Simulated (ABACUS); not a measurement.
## ZrH2 under changes of volume

One of the cells (9.323 Å³/atom); the others are scaled copies at fixed shape and fractional positions:

```
Zr H
1.0
     0.00000    2.40923    2.40923
     2.40923    0.00000    2.40923
     2.40923    2.40923    0.00000
Zr H
1 2
Direct
  0.00000 0.00000 0.00000
  0.25000 0.25000 0.25000
  0.75000 0.75000 0.75000
```

The cell is a database's computed one.

```yaml
Program: ABACUS 3.10.1
Functional: PBE
Potentials_or_basis: PseudoDojo NC SR 0.4.1 PBE standard
Cutoff: 993 eV
Density_cutoff: 3973 eV
Basis: plane waves
k_mesh: 10 × 10 × 10
Occupations: fermi-dirac, width 0.05 eV
Spin: no spin polarisation
```

```tsv
volume (Å³/atom)	energy over the lowest point (meV/atom)	pressure (GPa)
8.763	12.24	8.3
8.950	4.57	5.0
9.136	0.61	1.9
9.323	0.00	-0.8
9.509	?	?
9.696	7.60	-5.5
9.882	15.26	-7.6
```

**Question.** What does the run at 9.509 Å³/atom give?

**Answer.** Energy over the lowest point 2.43 meV/atom; pressure -3.3 GPa.

Worked out: A Birch-Murnaghan fit of order 3 (a polynomial in V^(-2/3)) to the other rows has its minimum at 9.27 Å³/atom with B0 = V·E''(V) = 133 GPa and B' = 3.8. It gives 2.41 meV/atom at 9.509 Å³/atom, against the run's 2.43, and -dE/dV = -3.3 GPa, against -3.3.

Energies are extrapolated to zero smearing.

Run times: 7 timed runs behind this (PBE equation of state; inputs of 3 atoms) took 2.6 to 2.7 s of wall time each (median 2.7 s), on 4 MPI ranks of AMD EPYC 9R45 (Zen 5). Launch command: `OMP_NUM_THREADS=1 mpirun -np 4 abacus > log`. The hosts were shared, so the times are rough.
